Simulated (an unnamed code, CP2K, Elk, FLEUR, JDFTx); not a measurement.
Equation of state of SnTe under LDA

Space group Fm-3m (No. 225). a = 6.302 Å, b = 6.302 Å, c = 6.302 Å, α = 90.00°, β = 90.00°, γ = 90.00°
```csv
atom,site,symmetry,x,y,z
Te,4b,m-3m,0.0000,0.5000,0.0000
Sn,4a,m-3m,0.0000,0.0000,0.0000
```

The cell was scaled at fixed shape and fractions and run with CP2K, GTH_POTENTIALS Te GTH-PADE-q6, Sn GTH-PADE-q4; TZVP-MOLOPT-PBE-GTH basis; LDA, k mesh 7 × 7 × 7 on the cell of 2 atoms, fermi-dirac occupations of 0.1 eV, no spin polarisation, no spin-orbit coupling. Energies are those that the program minimises, any entropy of the smearing included.

```tsv
V (Å³/atom)	energy over the lowest row (meV/atom)
29.4043	5.07
30.0299	0.47
30.6556	0.00
31.2812	3.25
31.9068	?
32.5324	19.34
33.1581	31.54
```

Problem. Fit the third-order Birch-Murnaghan form, give V0, B0 and B′, and predict the energy left open.

Solution. With y = (V0/V)^(2/3), E = E0 + (9 V0 B0/16) [(y - 1)³ B′ + (y - 1)² (6 - 4y)]. Least squares through the rows shown give V0 = 30.4144 Å³/atom, E0 = -0.28 meV, B0 = 48.09 GPa (1 eV/Å³ = 160.218 GPa) and B′ = 4.38, with a largest miss of 0.01 meV. At V = 31.9068 the form with these constants gives 9.81 meV; the run gave 9.81 meV an atom. Other set-ups at this level, from all their volumes (Å³/atom, GPa): Elk, all-electron APW+lo, large basis: V0 30.262, B0 50.53; FLEUR, all-electron, FLAPW: V0 30.245, B0 50.22; JDFTx, PseudoDojo-SR-LDA-0.4.1-standard with smoothed tails: V0 30.274, B0 50.26; the unnamed code, all-electron LAPW, scalar-relativistic: V0 30.255, B0 50.19. Measured volume: 31.45 Å³/atom at 300 K (a printed reference work), so the fit lies -3.3 % from it. The runs are for a static lattice.

Wall time of the runs with 2 atoms in the input, where recorded: LDA equation of state in the unnamed code, 38 s on one thread of Arm Neoverse V2. The times give a sense of scale. The hosts were shared, so the times are rough. The unnamed code was a development build.
